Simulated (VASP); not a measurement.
Sc2C:

```xyz
3
Lattice="3.3328 0.0000 0.0000 -1.6664 2.8863 0.0000 0.0000 0.0000 5.6499" Properties=species:S:1:pos:R:3 pbc="T T T"
Sc    1.6664    0.9621    4.0541
Sc    0.0000    1.9242    1.5957
C     0.0000    0.0000    2.8249
```

The cell comes from a database or a generator and needn't be the stable form of this composition.

* Program: VASP 6.6.1
* Task: relaxation of cell and atoms
* Functional: PBE
* Dispersion: D3(BJ)
* Potentials or basis: VASP PAW PBE potentials, release 64 (Sc_sv, C)
* Cutoff: 600 eV
* k mesh: 15 × 15 × 8
* Occupations: gaussian, width 0.1 eV
* Spin: no spin polarisation

At the start: pressure -3.0 GPa; volume 18.12 Å³/atom.

Task: Where does the relaxation end?

Result: Over 8 steps the energy falls by 6.7 meV/atom and the volume is 17.41 Å³/atom (-3.9 %); space group P-3m1 (No. 164, to 0.05 Å).

Step by step:
| step | energy change (eV) | largest force (eV/Å) | pressure (GPa) | volume (Å³) |
| --- | --- | --- | --- | --- |
| 1 | 0.0000 | 0.0002 | -2.96 | 54.35 |
| 2 | -0.0076 | 0.4455 | 2.29 | 51.76 |
| 3 | -0.0150 | 0.2554 | 0.04 | 52.80 |
| 4 | -0.0187 | 0.0819 | -0.06 | 52.52 |
| 5 | -0.0190 | 0.0253 | -0.07 | 52.43 |
| 6 | -0.0200 | 0.0091 | -0.02 | 52.30 |
| 7 | -0.0202 | 0.0014 | 0.01 | 52.25 |
| 8 | -0.0202 | 0.0047 | -0.01 | 52.23 |

Final structure:
```yaml
crystal:
  lattice:
    - [3.29024, 0.00000, 0.00000]
    - [-1.64512, 2.84943, 0.00000]
    - [0.00000, 0.00000, 5.57076]
  atoms:
    - { symbol: Sc, position: [0.66667, 0.33333, 0.72135] }
    - { symbol: Sc, position: [0.33333, 0.66667, 0.27865] }
    - { symbol: C, position: [0.00000, 0.00000, 0.50000] }
```

Timing: the PBE+D3(BJ) cell relaxation behind this (3 atoms in its input) took 16 min of wall time on one MPI rank of Intel Xeon Platinum 8375C (Ice Lake). Launch command: `mpirun -np 1 vasp_std > vasp.out`. The host was shared, so the time is rough.
